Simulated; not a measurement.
Crystal: AsP.

```xyz
2
Lattice="1.8426 1.0638 3.3263 -1.8426 1.0638 3.3263 0.0000 -2.1277 3.3263" Properties=species:S:1:pos:R:3 pbc="T T T"
As    0.0000    0.0000    7.7089
P     0.0000    0.0000    2.2700
```

The cell comes from a database or a generator and needn't be the stable form of this composition.

```yaml
Program: an electronic-structure code
Task: relaxation of cell and atoms
Functional: r2SCAN
Potentials_or_basis: built-in PAW
Cutoff: "500 eV (not typed: the program's choice for these potentials)"
k_mesh: 9 × 9 × 9
Occupations: fermi-dirac, width 0.05 eV
Spin: no spin polarisation
```

At the start: volume 19.56 Å³/atom.

Question: How do energy, volume and symmetry change on relaxing?

Answer: It ends after 8 steps and the volume is 19.83 Å³/atom (+1.3 %); space group R3m (No. 160, to 0.05 Å).

Step by step:
```csv
step,energy change (eV),largest force (eV/Å),volume (Å³)
1,0.0000,0.2633,39.12
2,-0.0111,0.1301,38.58
3,-0.0130,0.0896,38.98
4,-0.0138,0.0225,39.13
5,-0.0141,0.0057,39.40
6,-0.0142,0.0010,39.56
7,-0.0142,0.0007,39.65
8,-0.0143,0.0007,39.65
```

Final structure:
```
As P
1.0
     1.81327    1.04689    3.48121
    -1.81327    1.04689    3.48121
     0.00000   -2.09378    3.48121
As P
1 1
Direct
  0.77570 0.77570 0.77570
  0.22430 0.22430 0.22430
```

Caveat: the plane-wave basis is chosen anew once the cell has moved, so the energies of steps on either side of that aren't comparable; the PAW data sets come from PBE, with cores solved anew for the run's functional, which leaves a small shift of forces and pressure.

Cost: the r2SCAN cell relaxation behind this (2 atoms in its input) took 46 s of wall time on 2 threads of Arm Neoverse V2, with a peak memory of 0.51 GiB. Command: `dft run input.yaml --threads 2 --pin off --max-ram 5632MiB --backend cpu --events-out ev --progress --plain --runs-dir out`. The host was shared, so the time is rough. The program was a development build.
